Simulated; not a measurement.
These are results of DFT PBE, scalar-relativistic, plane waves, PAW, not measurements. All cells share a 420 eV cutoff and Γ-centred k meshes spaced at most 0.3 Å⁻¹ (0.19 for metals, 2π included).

These are static lattice energies at zero pressure. Larger cells and other orderings weren't all tried, so the list isn't exhaustive. The k mesh leaves about 4 meV/atom of noise in metals. Spin–orbit coupling is left out. No run is spin-polarised.

4 distinct structures were compared, and only named types are asked about.

Problem. Which is lower for GaI3, the BiF3 (D0_3) or the ReO3 structure, and by how much?

Solution. The ReO3 structure, by 336 meV/atom. It takes 46.4 Å³/atom against 35.0.

Time and hardware: 6 of the runs behind this (PBE cell relaxation) took 33 s to 4.2 min of wall time each (median 71 s), on 1 to 4 threads of Arm Neoverse V2 or Intel Xeon 6975P-C (Granite Rapids), where recorded. Some shared hosts; development build.
